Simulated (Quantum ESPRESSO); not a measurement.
BaO2:

```xyz
3
Lattice="-1.9008 1.9008 3.3893 1.9008 -1.9008 3.3893 1.9008 1.9008 -3.3893" Properties=species:S:1:pos:R:3 pbc="T T T"
Ba    0.0000    0.0000    0.0000
O     0.0000    0.0000    4.1302
O     0.0000    0.0000    2.6484
```

Base run:

```yaml
Program: Quantum ESPRESSO 7.5
Functional: WC
Potentials_or_basis: GBRV 1.5 PBE
Cutoff: 612 eV
Density_cutoff: 4898 eV
k_mesh: 8 × 8 × 8, shifted
Occupations: fermi-dirac, width 0.05 eV
Spin: no spin polarisation
```

Its results: pressure 0.1 GPa; largest force 0.095 eV/Å; electronic dielectric tensor (diagonal) 3.58, 3.58, 3.88.

Question: After a change of settings the same cell gave: pressure 8.8 GPa; largest force 0.825 eV/Å; electronic dielectric tensor (diagonal) 3.40, 3.40, 3.75. Which change was it?
A. functional from WC to AM05
B. functional from WC to BLYP
C. functional from WC to PBEsol; potentials or basis from GBRV 1.5 PBE to GBRV 1.5 PBEsol
D. functional from WC to LDA; potentials or basis from GBRV 1.5 PBE to GBRV 1.5 LDA

Answer: B.

BLYP binds less tightly than WC, so the same cell stands under more pressure.

Caveats: the potentials were made for another functional, which shifts forces and pressure; the cell is more than 3 GPa from zero pressure, which shifts response properties (some runs).

Run times: 5 timed runs behind this (inputs of 3 atoms) needed 12 to 14 min of wall time each (median 13 min), on one thread of Intel Xeon at 2.5 GHz (Skylake/Cascade Lake). The hosts were shared, so the times are rough.
